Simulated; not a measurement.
# MgS: the effect of functional

Crystal: MgS.

```
S Mg
1.0
     0.00000    2.83312    2.83312
     2.83312    0.00000    2.83312
     2.83312    2.83312    0.00000
S Mg
1 1
Direct
  0.25000 0.25000 0.25000
  0.00000 0.00000 0.00000
```

The cell comes from a database or a generator and needn't be the stable form of this composition.

Alike in all runs:

```yaml
Program: an electronic-structure code
Task: band structure
Potentials_or_basis: all-electron LAPW, scalar-relativistic
Basis_error_allowed: 0.001 eV/atom
k_mesh: 8 × 8 × 8
Occupations: fermi-dirac, width 0.05 eV
Spin: no spin polarisation
```

```tsv
functional	cutoff	gap on the mesh (eV)	pressure (GPa)
PBEsol	208 eV (chosen from the basis error)	?	?
LDA	209 eV (chosen from the basis error)	3.17	-2.2
r2SCAN	208 eV (chosen from the basis error)	4.13	-0.1
```

Problem. What does the run with functional PBEsol give?

Solution. gap on the mesh 3.28 eV; pressure -0.5 GPa.

Wall-clock times with 2 atoms in the input: LDA band structure, 8.3 s; PBEsol band structure, 8.5 s; r2SCAN band structure, 9.9 s. They ran on one thread of Arm Neoverse V1. The times give a sense of scale, and aren't a controlled comparison. The hosts were shared, and the program was a development build.
